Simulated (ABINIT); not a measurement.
SnS:

```
CELL_PARAMETERS angstrom
0.00000 3.26514 3.26514
3.26514 0.00000 3.26514
3.26514 3.26514 0.00000
ATOMIC_POSITIONS crystal
Sn 0.00000 0.00000 0.00000
S 0.25000 0.25000 0.25000
```

Measurements of this composition are mostly on another form, of space group No. 62.

Base run:

* Program: ABINIT 10.8.3 (patched build)
* Functional: PBE
* Potentials or basis: JTH PAW PBE v2.0
* Cutoff: 599 eV
* k mesh: 7 × 7 × 7
* Occupations: fermi-dirac, width 0.05 eV
* Spin: no spin polarisation

Its results: band gap on the k mesh 0.40 eV, indirect (least direct gap 0.81 eV); pressure -0.1 GPa.

**Question.** After a change of settings the same cell gave: band gap on the k mesh 0.32 eV, indirect (least direct gap 0.74 eV); pressure -1.8 GPa. Which change was it?
A. functional from PBE to r2SCAN; cutoff from 599 eV to 707 eV; fine-grid cutoff from 1197.3 eV to 1306.15 eV
B. functional from PBE to LDA; potentials or basis from JTH PAW PBE v2.0 to JTH PAW LDA v2.0
C. functional from PBE to PBEsol

**Answer.** C.

PBEsol binds more tightly than PBE, so the same cell stands under less pressure.

Caveats: spin-orbit coupling is left out, which moves the levels of the heavy elements; an odd mesh through Γ misses points on the zone boundary, where band edges often lie (some runs); the PAW data sets were made with another functional, which shifts forces and pressure a little (some runs); the mesh misses the band edges, which the band path finds closer together (some runs).

Wall times with 2 atoms in the input: PBE single point, 29 s; LDA band structure, 1.7 min; PBEsol band structure, 1.7 min; r2SCAN band structure, 8.7 min. They ran on one thread of Intel Xeon Platinum 8488C (Sapphire Rapids). Launch command: `abinit run.abi > log 2>&1`. The times give a sense of scale, and aren't a controlled comparison. The hosts were shared with other jobs, which can slow a run.
